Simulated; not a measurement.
Choice of functional: ZnCu

```
Zn Cu
1.0
     2.94500    0.00000    0.00000
     0.00000    2.94500    0.00000
     0.00000    0.00000    2.94500
Zn Cu
1 1
Direct
  0.50000 0.50000 0.50000
  0.00000 0.00000 0.00000
```

Atoms are numbered in the order listed.

The cell is COD entry 9008814, as deposited and not checked against the literature; nothing was relaxed.

One fixed cell is solved with several functionals by LAPW (all electrons), scalar-relativistically. A positive pressure means that the functional wants a larger cell.

Sampling and basis: a Γ-centred 14×14×14 k mesh, Fermi–Dirac smearing of 0.05 eV, basis error target 0.5 meV/atom, no spin polarisation.

One of the runs gave P (GPa) = 2.24, lowest level at Γ above −25 eV, from the valence-band top or, without a gap, the Fermi level (eV) = -10.38. Which setting was it?
A. LDA
B. PBEsol
C. PBE
D. r²SCAN

C. The full set:
```
setting  P (GPa)  lowest level at Γ above −25 eV, from the valence-band top or, without a gap, the Fermi level (eV)
    PBE     2.24                                                                                             -10.38
    LDA    -9.96                                                                                             -10.39
 PBEsol    -4.75                                                                                             -10.39
 r²SCAN    -3.44                                                                                             -10.79
```

Time and hardware: 4 timed runs behind this (inputs of 2 atoms) needed 11 to 44 s of wall time each, on one thread of AMD EPYC 9R45 (Zen 5) or Intel Xeon Platinum 8259CL (Skylake/Cascade Lake). Launch command: `dft run input.yaml --threads 1 --pin off --max-ram 2048MiB --backend cpu --events-out ev --progress --plain --runs-dir out`. The hosts were shared with other jobs. The program was a development build.
